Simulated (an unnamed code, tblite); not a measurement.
CdMoO4: GFN2-xTB, run from Python

These are simulated results from tblite 0.8.0, not measurements. The cell began as a measured structure and was relaxed with r2SCAN+rVV10 in plane waves (unnamed code). All runs are without spin polarisation.

Space group I4_1/a (No. 88), tetragonal; conventional cell a = 5.140 Å, c = 11.110 Å, 12.23 Å³ an atom. Cd has 8 O at 2.38–2.40 Å; Mo has 4 O at 1.78 Å; O has 1 Mo at 1.78 Å and 2 Cd at 2.38–2.40 Å.

tblite solves periodic systems at the zone centre alone, so the script builds a cluster of 2×2×1 conventional cells (96 atoms), which folds in a coarse mesh of k points.

run.py reads:

```python
import json
from ase import Atoms
from ase.build import make_supercell
from ase.units import Bohr, GPa, Hartree
from tblite.interface import Calculator

atoms = Atoms(['Cd', 'Cd', 'Mo', 'Mo', 'O', 'O', 'O', 'O', 'O', 'O', 'O', 'O'],
              cell=[[-2.5699935, 2.5699935, 5.55490751], [2.5699935, -2.5699935, 5.55490751], [2.5699935, 2.5699935, -5.55490751]],
              scaled_positions=[[0.75, 0.25, 0.5], [0.0, 0.0, 0.0], [0.25, 0.75, 0.5], [0.5, 0.5, 0.0], [0.004331469, 0.906865248, 0.585200889], [0.656865248, 0.571664358, 0.402533779], [0.321664358, 0.41913058, 0.414799111], [0.16913058, 0.254331469, 0.597466221], [0.745668531, 0.343134752, 0.914799111], [0.093134752, 0.678335642, 0.097466221], [0.428335642, 0.83086942, 0.085200889], [0.58086942, 0.995668531, 0.902533779]],
              pbc=True)
cluster = make_supercell(atoms, [[0, 2, 2], [2, 0, 2], [1, 1, 0]])
calc = Calculator('GFN2-xTB', cluster.numbers, cluster.positions / Bohr, lattice=cluster.cell[:] / Bohr, periodic=cluster.pbc)
calc.set('temperature', 0.02 / Hartree)
calc.set('max-iter', 150)
res = calc.singlepoint()
levels = res.get('orbital-energies') * Hartree
nv = round(res.get('orbital-occupations').sum() / 2)
cells = len(cluster) // len(atoms)
out = {'energy_per_cell': res.get('energy') * Hartree / cells, 'homo': levels[nv - 1], 'lumo': levels[nv],
       'stress': (-res.get('virial') * Hartree / cluster.get_volume() / GPa).tolist(), 'charges': res.get('charges')[:len(atoms)].tolist(), 'electrons': 2 * nv / cells}
json.dump(out, open('results.json', 'w'))
for key, value in out.items():
    print(key, value)
```

Command: `python run.py`.

What it printed:

```
------------------------------------------------------------
  cycle        total energy    energy error   density error
------------------------------------------------------------
      1     -272.8682066024  -2.7358729E+02   6.3086938E-01
      2     -279.0875614804  -6.2193549E+00   5.1076135E-01
      3     -298.9224370882  -1.9834876E+01   3.0843698E-01
      4     -304.6953737282  -5.7729366E+00   2.5718114E-01
      5     -305.1626070621  -4.6723333E-01   9.4203008E-02
      6     -305.4242584812  -2.6165142E-01   3.4244701E-02
      7     -305.5567654796  -1.3250700E-01   7.4731927E-03
      8     -305.5473856428   9.3798367E-03   1.3163447E-02
      9     -305.5594115080  -1.2025865E-02   3.9739116E-03
     10     -305.5595884982  -1.7699021E-04   9.6098087E-04
     11     -305.5596154943  -2.6996083E-05   6.3178523E-04
     12     -305.5595991068   1.6387445E-05   5.3938186E-04
     13     -305.5596163163  -1.7209474E-05   2.7907266E-04
     14     -305.5596189100  -2.5937096E-06   8.8487389E-05
     15     -305.5596190066  -9.6597887E-08   6.3218039E-05
     16     -305.5596190446  -3.8019721E-08   3.4100476E-05
     17     -305.5596190655  -2.0879554E-08   6.6176250E-06
------------------------------------------------------------

energy_per_cell -1039.3375934812802
homo -13.799017692283039
lumo -12.117652772511372
stress [[-4.908519487358712, -1.5773055939489595e-05, -4.066224158175888e-06], [-1.5773055939355222e-05, -4.908527971931651, -2.631919003594218e-06], [-4.0662241577660545e-06, -2.6319190025977773e-06, -7.027365040261651]]
charges [0.7359564002611587, 0.7359538700633709, 1.0117281768872617, 1.0117315520638213, -0.43692066006816477, -0.43692249575581554, -0.43692254132860775, -0.43691898925785244, -0.43692260954487705, -0.43692110423181885, -0.436922794850372, -0.4369220841299639]
electrons 64.0
```

The cycle table is in hartree for the whole cluster, and the lines after it are in eV (the energy for one cell). The printed stress is in GPa and positive in compression, and the pressure is its mean diagonal.

GFN2-xTB gives a gap of 1.68 eV. On the same cell, plane-wave PBE (unnamed code, 8×8×8 k points and the special points) gives a gap of 2.40 eV and r2SCAN a gap of 2.82 eV; on shared hosts these took about 57 and 150 core-seconds on the 12-atom cell. Semilocal gaps usually lie below measured ones. xTB was fitted to molecules, so gaps, charges and pressures of solids can be far off, and the gap also depends on the size of the cluster.

The same script was run on cells scaled at fixed shape and fractional coordinates:

```
volume (Å³/atom)  energy (meV/atom)  pressure (GPa, positive in compression)  gap (eV)
           10.76                1.2                                     7.43      2.38
           11.50              -14.1                                    -0.25      2.00
           12.23                0.0                                    -5.61      1.68
           12.96               34.8                                    -9.42      1.41
           13.70               86.1                                   -12.57      1.16
```

A Birch-Murnaghan fit puts the minimum at 11.48 Å³/atom, 6.2 % below the given cell, with a bulk modulus of 98.6 GPa at fixed shape.

xTB was fitted mostly to molecules, and a small cluster samples few k points, so gaps, pressures and kinks along a curve can be far from a solid's.

The runs are scalar-relativistic, without spin-orbit coupling.
